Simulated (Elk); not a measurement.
**Bands of TiCo3**

```
CELL_PARAMETERS angstrom
3.58679 0.00000 0.00000
0.00000 3.58679 0.00000
0.00000 0.00000 3.58679
ATOMIC_POSITIONS crystal
Ti 0.00000 0.00000 0.00000
Co 0.50000 0.50000 0.00000
Co 0.50000 0.00000 0.50000
Co 0.00000 0.50000 0.50000
```

Atoms are numbered in the order listed.

Conventional cell: a = 3.587 Å, b = 3.587 Å, c = 3.587 Å, α = 90.00°, β = 90.00°, γ = 90.00°. Around Ti (atom 1) lie 12 Co at 2.54 Å. Co (atom 2) has 4 Ti at 2.54 Å and 8 Co at 2.54 Å as nearest neighbours.

The cell is the one relaxed in the Materials Project (mp-608), not relaxed further here; entries there can be hypothetical.

Runs of this kind can end on a higher state of the open shell or of the magnetic order, so this needn't be the ground state of the method.

Method: Elk 11.2.3 with local patches, DFT, PBE, all-electron APW+lo, Dirac cores, scalar-relativistic bands.

The runs use a Γ-centred 8×8×8 k mesh, Fermi–Dirac smearing of 0.0816 eV, R·Kmax = 8 on the mean sphere radius, lmax = 10, spin-polarised from start moments Ti1 down, Co2 up, Co3 up, Co4 up, ending with a cell moment of 2.45 μB; no run of a second program bears this one out, and levels, gaps and moments can depend on Elk's basis and start.

Points in fractions of the reciprocal vectors of this cell: Γ (0, 0, 0), X (0, 0.5, 0), M (0.5, 0.5, 0), R (0.5, 0.5, 0.5). The path joins them by straight lines in the order Γ–X–M–Γ–R–X–R–M; legs that retrace an earlier one aren't tabulated. Energies are in eV from the Fermi level.

(1) Is there a gap?

(2) List the levels between -8 and 6 eV at the symmetry points.

## Answers

(1) none: bands cross the Fermi level, a metal.

(2) 
Γ spin-up: -4.60 (×2), -4.34, -3.80 (×3), -1.68 (×3), -0.79 (×2), -0.28, 0.05 (×3), 2.24 (×2), 3.11 (×3), 3.38 (×3)
Γ spin-down: -4.16 (×2), -3.58, -3.24 (×3), -0.96 (×3), 0.39 (×2), 1.00, 1.14 (×3), 2.63 (×2), 3.09 (×3), 3.34 (×3)
X spin-up: -5.54, -5.13, -3.56, -3.45, -3.08, -2.56 (×2), -2.47, -2.41 (×2), -1.64, -1.38, -1.17, -1.10 (×2), -0.66, 0.05, 1.09 (×2), 1.65, 2.47, 3.28
X spin-down: -5.42, -5.18, -3.00, -2.75, -2.23, -2.08, -1.88 (×2), -1.83 (×2), -0.65, -0.35, -0.25 (×2), -0.03, 0.58, 1.13 (×3), 2.04, 2.22, 3.26
M spin-up: -3.84, -3.65 (×2), -3.03, -2.80, -2.56 (×2), -2.38, -2.37 (×2), -2.20, -1.54, -1.49 (×2), -1.40, -0.94, -0.87, 1.59 (×2), 1.61 (×2), 2.34, 4.49, 4.59
M spin-down: -3.81, -3.34 (×2), -2.89, -2.01, -1.79, -1.77 (×2), -1.64 (×2), -1.40, -1.27, -0.38, -0.35 (×2), -0.13, 0.08, 1.63 (×2), 2.02, 2.43 (×2), 4.49, 4.65
R spin-up: -4.59 (×3), -3.85, -2.22 (×3), -1.85 (×3), -1.34 (×2), -0.27, -0.19 (×3), 0.66 (×3), 1.81 (×3), 3.08 (×2)
R spin-down: -4.24 (×3), -3.45, -1.18 (×3), -0.89 (×3), -0.79 (×2), -0.20, 0.55 (×3), 0.96 (×3), 2.31 (×3), 2.97 (×2)

Time and hardware: the Elk run behind this (4 atoms in its input) took 20 min of wall time on one thread (processor not recorded).
